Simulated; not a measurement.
Simulated. Plane-wave DFT: an element X is put into a periodic supercell of the crystal below and the atoms relax. X is one of the candidates, and is told by the neutral defect's formation energy over the elements (uncorrected), its moments where the run had spin, and its relaxed neighbours, eight at most.

```
cell
1.0
     0.0000    2.1268    2.1268
     2.1268    0.0000    2.1268
     2.1268    2.1268    0.0000
Mg O
1 1
Direct
  0.0000 0.0000 0.0000
  0.5000 0.5000 0.5000
```

| quantity | value |
| --- | --- |
| host atoms in supercell | 32 |
| functional | PBE |
| wave cutoff | 420 eV |
| k mesh | 2, 2, 2 |
| k shift | 0.5, 0.5, 0.5 mesh steps |
| gaussian smearing | 0.02 eV |
| start displacement | 0 angstrom |
| electrons started on | no chosen atoms |
| candidate elements | F, Na, Sr, Y, Zr, Nb |
| found formation energy | 2.602 eV |
| found largest move from host sites | 0.164 angstrom |

```csv
supercell vector,supercell times a (host cell vectors),supercell times b (host cell vectors),supercell times c (host cell vectors)
A,-1,3,-1
B,3,-1,-1
C,-1,-1,-1
```

```csv
change element,change kind,change place a (host cell vectors),change place b (host cell vectors),change place c (host cell vectors)
X,on Mg,2,0,-1
```

```json
{"found neighbour element": "O", "found neighbour distance (angstrom)": "2.291"}
{"found neighbour element": "O", "found neighbour distance (angstrom)": "2.291"}
{"found neighbour element": "O", "found neighbour distance (angstrom)": "2.291"}
{"found neighbour element": "O", "found neighbour distance (angstrom)": "2.291"}
{"found neighbour element": "O", "found neighbour distance (angstrom)": "2.291"}
{"found neighbour element": "O", "found neighbour distance (angstrom)": "2.291"}
```

Q: Which element is X?

A: Sr.

Caveats: the atoms kept the symmetry of the start, so a distorted state could lie lower; the supercell is small.

Cost: 4 timed runs behind this (inputs of 2 to 32 atoms) took 0.62 to 8.6 s of wall time each, on 8 threads of Arm Neoverse V1. Of these: PBE cell relaxation (2 atoms), 1.8 s; PBE single point (32 atoms), 2.1 s; PBE relaxation (32 atoms), 8.6 s. Launch command: `dft run input.yaml --threads 8 --pin off --max-ram 16384MiB --backend cpu --events-out ev --progress --plain --runs-dir out`. Each time covers all that its run computed. The machines were shared, so the times are rough. The program was a development build.
